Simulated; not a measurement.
An input (plane waves, PAW) for FeAgO2 that has something wrong with it:

```yaml
crystal:
  lattice:
    - [1.52720452169, 0.8817319417056, 6.2803659494]
    - [-1.52720452169, 0.8817319417056, 6.2803659494]
    - [0.0, -1.763463883411, 6.2803659494]
  atoms:
    - { symbol: Fe, position: [0.5, 0.5, 0.5], spin: 5.0, spin_axis: [0.0, 0.0, 1.0] }
    - { symbol: Ag, position: [0.0, 0.0, 0.0] }
    - { symbol: O, position: [0.1112186055, 0.1112186055, 0.1112186055] }
    - { symbol: O, position: [0.8887813945, 0.8887813945, 0.8887813945] }
basis:
  ecutwfc: 420
  ecutrho_ratio: 4
kpoints:
  mp_grid: { grid: [1, 1, 1] }
hamiltonian:
  xc: pbe
scf:
  occupations: { method: gaussian, width: 0.05 }
  max_iter: 50
output:
  forces: true
  stress: true
magnetization:
  noncollinear: true
  spin_orbit: true
```

Launched as:
```sh
dft run input.yaml --threads 4 --pin off --max-ram 7168MiB --backend cpu --events-out ev --progress --plain --runs-dir out
```

What the program printed:

```
Warning: output.stress: scf.convergence.dr2_threshold = 1e-7 eV (the SCF's general default) is looser than the 4e-10 eV advised for a printed stress (1e-10 eV for each atom of the cell: 4). What an SCF threshold leaves in a stress goes as its square root, and in the free energy as the threshold itself, and one threshold admits the most on a small cell: of the crystals measured, under no hybrid fun
```

SCF trace (energy estimate counted from the last row):
| iteration | ΔE (eV) | density residual (eV) | M (μB) |
| --- | --- | --- | --- |
| 1 | 0.611 | 1.33e1 | 1.00e0 |
| 2 | 0.366 | 2.88e1 | 3.00e0 |
| 3 | -2.608 | 1.26e2 | 9.20e-1 |
| 4 | 0.526 | 2.85e0 | 1.00e0 |
| 5 | 0.642 | 6.95e-1 | 1.00e0 |
| 6 | 0.334 | 1.46e0 | 1.00e0 |
| 7 | 0.331 | 1.09e-1 | 1.00e0 |
| 8 | 0.194 | 5.09e-2 | 1.00e0 |
| 9 | 0.116 | 2.40e-3 | 9.98e-1 |
| 10 | 0.069 | 5.59e-3 | 9.97e-1 |
| 11 | -0.332 | 2.98e0 | 9.93e-1 |
| … | … | … | … |
| 19 | -1.0e-06 | 7.23e-6 | 9.82e-1 |
| 20 | 0.000 | 1.53e-6 | 9.82e-1 |
| 21 | 0.000 | 4.11e-9 | 9.82e-1 |
| 22 | 0.000 | 4.16e-9 | 9.82e-1 |

```
SCF 1 converged in 22 iterations: F = -13206.555378 eV  dr2 = 4.16e-9
SCF converged after 22 iterations
Magnetization: |M| = 0.9823 μB,  M = ( 0.0000, +0.0000, +0.9823) μB
Absolute magnetization: 1.2337 μB (∫|m|, with the PAW one-centre terms)
  site 0: m = (+0.0000, +0.0000, +0.8495) μB, |m| = 0.8495 μB  (R = 0.85 Å)
  site 1: m = ( 0.0000, +0.0000, +0.0213) μB, |m| = 0.0213 μB  (R = 0.86 Å)
  site 2: m = ( 0.0000,  0.0000, -0.0467) μB, |m| = 0.0467 μB  (R = 0.85 Å)
  site 3: m = ( 0.0000,  0.0000, -0.0467) μB, |m| = 0.0467 μB  (R = 0.85 Å)
Free energy (F): -13206.555378 eV
E sigma→0 (E₀):  -13206.555378 eV
Fermi energy:    11.314523 eV
--- Forces (eV/Å), atoms counted from 1 ---
  atom   1  Fe     0.00000000     0.00000000     0.00000000
  atom   2  Ag     0.00000000     0.00000000     0.00000000
  atom   3  O      0.00000000     0.00000000     2.93430468
  atom   4  O      0.00000000     0.00000000    -2.93430468
--- Stress (GPa, compression-positive) ---
      -12.898570       0.000000       0.000000
        0.000000     -12.898570       0.000000
        0.000000       0.000000     -46.002428
  P = ⅓ Tr σ = -23.9332 GPa (-239.332 kbar)
```

Question: What is wrong with it?

Answer: One k-point for a small cell. Against the sound input: kpoints.mp_grid.grid: [12, 12, 12] → [1, 1, 1] (the cap on iterations is only a precaution).

The run converged all the same; its pressure of -24 GPa shows the fault against the sound run's. Its energy lies 9 meV/atom from the sound one. It ran for 3.2 s on 4 threads of Arm Neoverse V2, on a shared host, peak memory 0.42 GiB. The run before the change (PBE with spin–orbit coupling, 420 eV, 12×12×12 mesh) gave:

```tsv
run	P (GPa)	gap on the mesh (eV)	cell moment (μB)	largest force component (eV/Å)
sound	0.1	metal	4.72	0.003
spoiled	-23.9	0.75	0.98	2.934
```

The two runs also differ in their start: the sound one had the moments 4.14, 0.00, 0.00, 0.00 μB typed, and went on from the state of an earlier run.

The chain of runs began from a cell as deposited in COD, expanded in volume.

Of that run: Compounds of this kind are often insulators, Mott or charge-transfer ones with an open 3d shell, so the metal found may come from the functional, which lacks a U or exact exchange, or from the structure. Only parallel moments were tried, so the real magnetic order may be another.
